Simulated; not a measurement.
**InPt3 (Yixunite) under changes of volume**

One of the cells (15.856 Å³/atom); the others are scaled copies at fixed shape and fractional positions:

```
CELL_PARAMETERS angstrom
3.98800 0.00000 0.00000
0.00000 3.98800 0.00000
0.00000 0.00000 3.98800
ATOMIC_POSITIONS crystal
Pt 0.50000 0.00000 0.50000
Pt 0.00000 0.50000 0.50000
Pt 0.50000 0.50000 0.00000
In 0.00000 0.00000 0.00000
```

```yaml
Program: an electronic-structure code
Functional: PBEsol
Potentials_or_basis: all-electron LAPW, scalar-relativistic
Cutoff: 260 eV (chosen from the basis error)
Basis_error_allowed: 0.001 eV/atom
k_mesh: 7 × 7 × 7
Occupations: fermi-dirac, width 0.05 eV
Spin: no spin polarisation
```

| volume (Å³/atom) | energy over the lowest point (meV/atom) | pressure (GPa) |
| --- | --- | --- |
| 14.905 | 52.27 | 17.8 |
| 15.222 | ? | ? |
| 15.539 | 6.49 | 5.9 |
| 15.856 | 0.00 | 0.9 |
| 16.174 | 2.75 | -3.5 |
| 16.491 | 13.66 | -7.4 |
| 16.808 | 31.74 | -10.8 |

Problem. What does the run at 15.222 Å³/atom give?

Solution. Energy over the lowest point 23.45 meV/atom; pressure 11.5 GPa.

Worked out: A Birch-Murnaghan fit of order 3 (a polynomial in V^(-2/3)) to the other rows has its minimum at 15.92 Å³/atom with B0 = V·E''(V) = 229 GPa and B' = 5.3. It gives 23.45 meV/atom at 15.222 Å³/atom, against the run's 23.45, and -dE/dV = 11.4 GPa, against 11.5.

Energies are extrapolated to zero smearing.

Cost: 7 timed runs behind this (PBEsol single point; inputs of 4 atoms) took 22 to 23 s of wall time each (median 23 s), on 2 threads of Arm Neoverse V2. Launch command: `dft run input.yaml --threads 2 --pin off --max-ram 8192MiB --backend cpu --events-out ev --progress --plain --runs-dir out`. The hosts were shared, and the program was a development build.
